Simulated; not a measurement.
Predict the output of the script below (the Python package of the program (0.2.0)).

Input file `ba6br2n3cl.cif`:
```cif
data_Ba6Br2N3Cl
_cell_length_a 11.074206
_cell_length_b 11.074206
_cell_length_c 8.264874
_cell_angle_alpha 106.68967
_cell_angle_beta 106.68967
_cell_angle_gamma 21.78632
_symmetry_space_group_name_H-M 'P 1'
_symmetry_Int_Tables_number 1
loop_
_symmetry_equiv_pos_as_xyz
'x, y, z'
loop_
_atom_site_label
_atom_site_type_symbol
_atom_site_fract_x
_atom_site_fract_y
_atom_site_fract_z
Ba1 Ba    0.075956    0.075956    0.688272
Ba2 Ba    0.742900    0.742900    0.686624
Ba3 Ba    0.410561    0.410561    0.689825
Ba4 Ba    0.924044    0.924044    0.311728
Ba5 Ba    0.589439    0.589439    0.310175
Ba6 Ba    0.257100    0.257100    0.313376
Br7 Br    0.666618    0.666618    0.000013
Br8 Br    0.333382    0.333382    0.999987
N9 N    0.500000    0.500000    0.500000
N10 N    0.166514    0.166514    0.499879
N11 N    0.833486    0.833486    0.500121
Cl12 Cl    0.000000    0.000000    0.000000
```

`ba6br2n3cl_convert.py`
```python
'''Write the input file for Ba6Br2N3Cl without running it.'''

import dft
from ase.io import read

atoms = read('ba6br2n3cl.cif')
system = dft.Crystal.from_ase(atoms)

model = (
    system.calculation()
    .scf(self_checks='high')
    .occupations('Fixed')
    .functional('lda')
    .kpoints(3, 3, 2, shift=0.5)
    .basis(20 * dft.Ry)
    .accuracy('high')
    .phonons('dfpt', mesh=2)
)
print(model.to_yaml())
```

```console
$ python ba6br2n3cl_convert.py
crystal:
  lattice:
    - [11.074206, 0.0, 0.0]
    - [10.283224951465346, 4.1101487963328704, 0.0]
    - [-2.3735712041323893, -0.45678391047335953, 7.903521394538146]
  atoms:
    - { symbol: Ba, position: [0.075956, 0.075956, 0.688272] }
    - { symbol: Ba, position: [0.7429000000000002, 0.7429, 0.686624] }
    - { symbol: Ba, position: [0.410561, 0.410561, 0.689825] }
    - { symbol: Ba, position: [0.9240439999999999, 0.9240440000000001, 0.311728] }
    - { symbol: Ba, position: [0.589439, 0.589439, 0.310175] }
    - { symbol: Ba, position: [0.2571000000000001, 0.2571, 0.313376] }
    - { symbol: Br, position: [0.6666179999999998, 0.666618, 1.3e-05] }
    - { symbol: Br, position: [0.333382, 0.333382, 0.999987] }
    - { symbol: "N", position: [0.5, 0.5, 0.5] }
    - { symbol: "N", position: [0.16651400000000002, 0.16651399999999997, 0.499879] }
    - { symbol: "N", position: [0.8334860000000001, 0.833486, 0.500121] }
    - { symbol: Cl, position: [0.0, 0.0, 0.0] }
accuracy: high
basis:
  ecutwfc: 272.11386245988
kpoints:
  mp_grid:
    grid: [3, 3, 2]
    shift: [0.5, 0.5, 0.5]
hamiltonian:
  xc: lda
scf:
  self_checks: high
  occupations:
    method: fixed
phonons:
  method: dfpt
  qmesh: [2, 2, 2]
```

The input is only written out: it wasn't run, and its settings aren't tested. The structure comes from a database and needn't be a stable phase.

The run behind this (12 atoms in its input) needed 0.7 s on one thread of Intel Xeon Platinum 8488C (Sapphire Rapids). The host was shared, so the time is rough. The program was a development build.
